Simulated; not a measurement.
## How much do the gradients of CaGe2O5 depend on the method?

Cell: a Materials Project structure (computed, not necessarily an observed phase), atoms as given.

Space group C2/c (No. 15); a = 6.5634, b = 8.8060, c = 6.8958 Å, β = 113.19°.

| site | Wyckoff | site symmetry | x | y | z |
| --- | --- | --- | --- | --- | --- |
| Ca | 4e | 2 | 0.5000 | 0.8290 | 0.7500 |
| Ge3 | 4e | 2 | 0.5000 | 0.8151 | 0.2500 |
| Ge5 | 4a | -1 | 0.0000 | 0.0000 | 0.0000 |
| O7 | 8f | 1 | 0.3949 | 0.2980 | 0.8988 |
| O11 | 8f | 1 | 0.3066 | 0.9402 | 0.0734 |
| O13 | 4e | 2 | 0.5000 | 0.5687 | 0.7500 |

One atom of each set is listed; the run and its k-mesh use a cell of 16 atoms with edges of 5.49, 5.49, 6.90 Å.

First run. Method: Kohn–Sham DFT, PBE, plane waves and PAW, scalar-relativistic, 420 eV cutoff, Γ-centred 5×5×4 k-points, Fermi–Dirac smearing 0.02 eV.

| site | V_zz (10²¹ V/m²) | η |
| --- | --- | --- |
| Ca | 5.18 | 0.21 |
| Ge3 | -2.27 | 0.93 |
| Ge5 | -9.38 | 0.09 |
| O7 | 9.75 | 0.41 |
| O11 | 10.77 | 0.34 |
| O13 | 12.49 | 0.52 |

Second run. The same atoms and settings, except that the functional is r2SCAN and the cutoff is 500 eV.

Q: What does the second run give?

A: 

| site | V_zz | η | change of V_zz |
| --- | --- | --- | --- |
| Ca | 5.35 | 0.19 | +0.17 |
| Ge3 | -2.32 | 0.91 | -0.05 |
| Ge5 | -9.91 | 0.09 | -0.53 |
| O7 | 9.81 | 0.41 | +0.06 |
| O11 | 10.77 | 0.35 | 0.00 |
| O13 | 12.59 | 0.51 | +0.10 |

The largest change of V_zz is on Ge5, from -9.38 to -9.91. In per cent, |V_zz| changes by +3 on Ca, +2 to +6 on Ge, 0 to +1 on O (all sites that start above 0.5).

For the first run: At this cell the PBE pressure is 6 GPa, so with PBE the cell would grow if it were relaxed. The entry's cell may itself be off. The largest force is 0.4 eV/Å, so the atoms aren't at the calculated equilibrium and relaxing them would move these values.

Of two timed runs behind this (inputs of 16 atoms), the shorter took 47 s of wall time and the longer 95 s, on one thread of Arm Neoverse V2. Launch command: `dft run input.yaml --threads 1 --pin off --max-ram 2560MiB --backend cpu --events-out ev --progress --plain --runs-dir out`. The hosts were shared with other jobs. The program was a development build.
